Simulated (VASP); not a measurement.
# ZnSnO3 (R-3) in VASP: notebook

The runs below take ZnSnO3 through single point, with PBEsol.

Program: VASP 6.6.1. These are calculated values, not measurements. Logs are shortened: lines on timing, memory, paths and dates and some standing lists are left out, and cuts for length are marked.

## Step 1: The structure

The structure is trigonal, space group R-3 (No. 148). The conventional cell has a = 5.379 Å, b = 5.379 Å, c = 14.295 Å, α = 90.00°, β = 90.00°, γ = 120.00°. Around Sn (site symmetry 3) lie 6 O at 2.07 to 2.15 Å. Around Zn (site symmetry 3) lie 6 O at 2.06 to 2.34 Å. O (site symmetry 1) has 2 Zn at 2.06 to 2.34 Å and 2 Sn at 2.07 to 2.15 Å as nearest neighbours.

The cell comes from a database or a generator and needn't be the stable form of this composition.

## Step 2: Single point, PBEsol

INCAR reads:

```
SYSTEM = ZnSnO3
PREC = Normal
ENCUT = 450
EDIFF = 1E-7
ISMEAR = 0
SIGMA = 0.05
LREAL = .False.
LASPH = .True.
NELM = 100
ALGO = Normal
ISIF = 2
LWAVE = .False.
LCHARG = .False.
GGA = PS
NBANDS = 55
ADDGRID = .False.
```

KPOINTS reads:

```
Automatic mesh
0
Gamma
  4 4 4
  0 0 0
```

POSCAR reads:

```
ZnSnO3
1.0
    2.6895127875      1.5527909318      4.7649044127
   -2.6895127875      1.5527909318      4.7649044127
    0.0000000000     -3.1055818637      4.7649044127
Sn Zn O
2 2 6
Direct
    0.8500380000      0.8500380000      0.8500380000
    0.1499620000      0.1499620000      0.1499620000
    0.6345380000      0.6345380000      0.6345380000
    0.3654620000      0.3654620000      0.3654620000
    0.2401540000      0.9500130000      0.5542380000
    0.5542380000      0.2401540000      0.9500130000
    0.9500130000      0.5542380000      0.2401540000
    0.4457620000      0.7598460000      0.0499870000
    0.7598460000      0.0499870000      0.4457620000
    0.0499870000      0.4457620000      0.7598460000
```

Potentials or basis: VASP PAW PBE potentials, release 64 (Sn_d, Zn, O).

The run is started by

```sh
$ cat potpaw_PBE.64/Sn_d/POTCAR potpaw_PBE.64/Zn/POTCAR potpaw_PBE.64/O/POTCAR > POTCAR
$ mpirun -np 1 vasp_std > vasp.out
```

OUTCAR:

```text
SYSTEM = ZnSnO3
   PREC = Normal
   ENCUT = 450
   EDIFF = 1E-7
   ISMEAR = 0
   LREAL = .False.
   LASPH = .True.
   NELM = 100
   ISIF = 2
   GGA = PS

 Found     14 irreducible k-points:

 Following reciprocal coordinates:
            Coordinates               Weight
  0.000000  0.000000  0.000000      1.000000
  0.250000  0.000000  0.000000      6.000000
  0.500000  0.000000  0.000000      3.000000
  0.250000  0.250000  0.000000      6.000000
  0.500000  0.250000  0.000000      6.000000
  0.500000  0.000000 -0.250000      6.000000
   k-points           NKPTS =     14   k-points in BZ     NKDIM =     14   number of bands    NBANDS=     55
   number of dos      NEDOS =    301   number of ions     NIONS =     10
   total plane-waves  NPLWV =  27000
   dimension x,y,z NGX =    30 NGY =   30 NGZ =   30
   dimension x,y,z NGXF=    60 NGYF=   60 NGZF=   60
   ions per type =               2   2   6
   NGX,Y,Z   is equivalent  to a cutoff of   8.77,  8.77,  8.77 a.u.
   NGXF,Y,Z  is equivalent  to a cutoff of  17.54, 17.54, 17.54 a.u.
 SYSTEM =  ZnSnO3
   PREC   = normal    normal or accurate (medium, high low for compatibility)
   ISTART =      0    job   : 0-new  1-cont  2-samecut
   ICHARG =      2    charge: 1-file 2-atom 10-const
   ISPIN  =      1    spin polarized calculation?
   LNONCOLLINEAR =      F non collinear calculations
   LSORBIT =      F    spin-orbit coupling
   LASPH  =      T    aspherical Exc in radial PAW
   ENCUT  =  450.0 eV  33.07 Ry    5.75 a.u.   9.84  9.84  9.84*2*pi/ulx,y,z
   NELM   =    100;   NELMIN=  2; NELMDL= -5     # of ELM steps
   EDIFF  = 0.1E-06   stopping-criterion for ELM
   LREAL  =      F    real-space projection
   EDIFFG = 0.1E-05   stopping-criterion for IOM
   NSW    =      0    number of steps for IOM
   IBRION =     -1    ionic relax: 0-MD 1-quasi-New 2-CG
   NFREE  =      0    steps in history (QN), initial steepest desc. (CG)
   ISIF   =      2    stress and relaxation
   ISYM   =      2    0-nonsym 1-usesym 2-fastsym
   POTIM  = 0.5000    time-step for ionic-motion
   TEBEG  =    0.0;   TEEND  =   0.0 temperature during run
   PSTRESS=    0.0 pullay stress
   NELECT =      88.0000    total number of electrons
   NUPDOWN=      -1.0000    fix difference up-down
   EMIN   =  10.00;   EMAX   =-10.00  energy-range for DOS
   EFERMI =   0.00;   METHOD = LEGACY
   ISMEAR =     0;   SIGMA  =   0.05  broadening in eV -4-tet -1-fermi 0-gaus
   EFERMI_NEDOS =   21; number of points for ismear=-14 and -15
   IALGO  =     38    algorithm
   IMIX   =      4    mixing-type and parameters
     AMIX     =   0.40;   BMIX     =  1.00
     AMIX_MAG =   1.60;   BMIX_MAG =  1.00
  volume/ion in A,a.u.               =      11.94        80.57
  Fermi-wavevector in a.u.,A,eV,Ry     =   1.478785  2.794498 29.753290  2.186805
  Thomas-Fermi vector in A             =   2.593023
   LORBIT       =      0    0 simple, 1 ext, 2 COOP (PROOUT), +10 PAW based schemes
   GGA     = PS    functional components
   LHFCALC =     F    Hartree Fock is set to
   AEXX    =    0.0000 exact exchange contribution
   IVDW    =     0    specifies the selected vdW correction
   LEPSILON=     F    determine dielectric tensor
   LRPA    =     F    only Hartree local field effects (RPA)
 non-spin polarized calculation
 Gauss-broadening in eV      SIGMA  =   0.05
  energy-cutoff  :      450.00
  volume of cell :      119.40
 maximum number of plane-waves:      2615
   NGX = 19   NGY = 19   NGZ = 19

 number of electron      87.9999778 magnetization

 Free energy of the ion-electron system (eV)
  ---------------------------------------------------
  ext. energy  EPLUGINS =         0.00000000
  ---------------------------------------------------
  free energy    TOTEN  =       -58.53936675 eV

  energy without entropy =      -58.53936675  energy(sigma->0) =      -58.53936675

 E-fermi :   3.8616     XC(G=0): -11.4722

 val. band max:        3.6188493978   @ k =   0.2500   0.0000   0.0000
 cond. band min:       4.8274378595   @ k =   0.0000   0.0000   0.0000
 fundamental gap:      1.2085884617
 Fermi energy:         3.8615907823

 k-point     1 :       0.0000    0.0000    0.0000
  band No.  band energies     occupation
      1     -16.6012      2.00000
      2     -16.6012      2.00000
      3     -16.3607      2.00000
      4     -16.3607      2.00000
      5     -16.0862      2.00000
      6     -16.0113      2.00000
[... 47 lines left out ...]
     54      13.2491      0.00000
     55      14.1174      0.00000

 k-point     2 :       0.2500    0.0000    0.0000
  band No.  band energies     occupation
      1     -16.6792      2.00000
      2     -16.6295      2.00000
      3     -16.3272      2.00000
      4     -16.2708      2.00000
      5     -16.0849      2.00000
      6     -16.0419      2.00000
[... 47 lines left out ...]
     54      13.8546      0.00000
     55      14.2382      0.00000

 k-point     3 :       0.5000    0.0000    0.0000
  band No.  band energies     occupation
      1     -16.7319      2.00000
      2     -16.6510      2.00000
      3     -16.3020      2.00000
      4     -16.2072      2.00000
      5     -16.0838      2.00000
      6     -16.0690      2.00000
[... 47 lines left out ...]
     54      13.8041      0.00000
     55      14.3490      0.00000

 k-point     4 :       0.2500    0.2500    0.0000
  band No.  band energies     occupation
      1     -16.6728      2.00000
      2     -16.6375      2.00000
      3     -16.3253      2.00000
      4     -16.2709      2.00000
      5     -16.0842      2.00000
      6     -16.0437      2.00000
[... 47 lines left out ...]
     54      13.9964      0.00000
     55      14.1264      0.00000

 k-point     5 :       0.5000    0.2500    0.0000
  band No.  band energies     occupation
      1     -16.7615      2.00000
      2     -16.5756      2.00000
      3     -16.4150      2.00000
      4     -16.1302      2.00000
      5     -16.0861      2.00000
      6     -16.0630      2.00000
[... 47 lines left out ...]
     54      13.9733      0.00000
     55      14.2812      0.00000

 k-point     6 :       0.5000    0.0000   -0.2500
  band No.  band energies     occupation
      1     -16.7633      2.00000
      2     -16.5756      2.00000
      3     -16.4121      2.00000
      4     -16.1294      2.00000
      5     -16.0859      2.00000
      6     -16.0649      2.00000
[... 47 lines left out ...]
     54      13.7628      0.00000
     55      14.3985      0.00000

 [... further k-points ...]
[... 5 lines left out ...]
  --------------------------------------------------------------------------------------
  -------------------------------------------------------------------------------------
  Total       -5.7710459     -5.7710459     -5.2496160      0.0000001      0.0000000      0.0000000
  in kB      -77.4413775    -77.4413775    -70.4443353      0.0000011      0.0000000      0.0000000
  external PRESSURE =     -75.1090301 kB  Pullay stress =       0.0000000 kB

 VOLUME and BASIS-vectors are now :
 -----------------------------------------------------------------------------
  energy-cutoff  :      450.00
  volume of cell :      119.40
      direct lattice vectors                 reciprocal lattice vectors
     2.689512788  1.552790932  4.764904413     0.185907277  0.107333617  0.069955933
    -2.689512788  1.552790932  4.764904413    -0.185907277  0.107333617  0.069955933
     0.000000000 -3.105581864  4.764904413     0.000000000 -0.214667233  0.069955933

 POSITION                                       TOTAL-FORCE (eV/Angst)
 -----------------------------------------------------------------------------------
      0.00000     -0.00000     12.15105         0.000000      0.000000     -0.071971
      0.00000     -0.00000      2.14366         0.000000     -0.000000      0.071971
      0.00000     -0.00000      9.07054         0.000000      0.000000     -0.018817
      0.00000     -0.00000      5.22417         0.000000     -0.000000      0.018817
     -1.90917      0.12685      8.31192         0.001021      0.021195     -0.045568
      0.84473     -1.71682      8.31192        -0.018866     -0.009714     -0.045568
      1.06444      1.58997      8.31192         0.017845     -0.011482     -0.045568
     -0.84473      1.71682      5.98279         0.018866      0.009714      0.045568
      1.90917     -0.12685      5.98279        -0.001021     -0.021195      0.045568
     -1.06444     -1.58997      5.98279        -0.017845      0.011482      0.045568
 -----------------------------------------------------------------------------------
    total drift:                               -0.000000      0.000000     -0.000000

  FREE ENERGIE OF THE ION-ELECTRON SYSTEM (eV)
  ---------------------------------------------------
  free  energy   TOTEN  =       -58.5393667459 eV

  energy  without entropy=      -58.5393667459  energy(sigma->0) =      -58.53936675
```

stdout:

```text
POSCAR found type information on POSCAR SnZnO
 POSCAR found :  3 types and      10 ions
 scaLAPACK will be used
 -----------------------------------------------------------------------------
|                                                                             |
|                                                                             |
|     You enforced a specific xc type in the INCAR file but a different       |
|     I HOPE YOU KNOW WHAT YOU ARE DOING!                                     |
|                                                                             |
 -----------------------------------------------------------------------------

 LDA part: xc-table for (Slater+PW92), standard interpolation
 POSCAR, INCAR and KPOINTS ok, starting setup
 FFT: planning ... GRIDC
 FFT: planning ... GRID_SOFT
 FFT: planning ... GRID
 WAVECAR not read
 entering main loop
```

It took 54 s on 1 thread of Intel Xeon Platinum 8488C (Sapphire Rapids), shared host; peak memory 0.2 GiB.

The run converged, but some of its settings lie outside the range that counts as converged, so its numbers aren't taken as properties of the crystal.

What came out:

```yaml
Free_energy: -58.5394 eV
Largest_force: 0.072 eV/Å
Band_gap_on_the_k_mesh: 1.21 eV, indirect (least direct gap 1.27 eV)
```

Caveat: the cutoff is under 1.25 times the usual one of these potentials, so pressure, stress and relaxed cells hold a basis-set (Pulay) error; the PAW data sets were made with another functional, which shifts forces and pressure a little; spin-orbit coupling is left out, which moves the levels of the heavy elements.

## Step 3: Single point, PBEsol

INCAR: that of step 2 with these lines changed.

```diff
@@ -1,5 +1,5 @@
 SYSTEM = ZnSnO3
-PREC = Normal
+PREC = Accurate
 ENCUT = 450
-EDIFF = 1E-7
+EDIFF = 0.01
 ISMEAR = 0
```

KPOINTS is that of step 2.

POSCAR is that of step 2.

Potentials or basis: VASP PAW PBE potentials, release 64 (Sn_d, Zn, O).

The run is started by

```sh
$ cat potpaw_PBE.64/Sn_d/POTCAR potpaw_PBE.64/Zn/POTCAR potpaw_PBE.64/O/POTCAR > POTCAR
$ mpirun -np 1 vasp_std > vasp.out
```

It took 46 s on 1 thread of Intel Xeon Platinum 8488C (Sapphire Rapids), shared host; peak memory 0.26 GiB.

The run converged, but some of its settings lie outside the range that counts as converged, so its numbers aren't taken as properties of the crystal.

What came out:

- Free energy: -58.5361 eV
- Largest force: 0.079 eV/Å
- Band gap on the k mesh: 1.20 eV, indirect (least direct gap 1.26 eV)

Caveat: the cutoff is under 1.25 times the usual one of these potentials, so pressure, stress and relaxed cells hold a basis-set (Pulay) error; the PAW data sets were made with another functional, which shifts forces and pressure a little; spin-orbit coupling is left out, which moves the levels of the heavy elements.
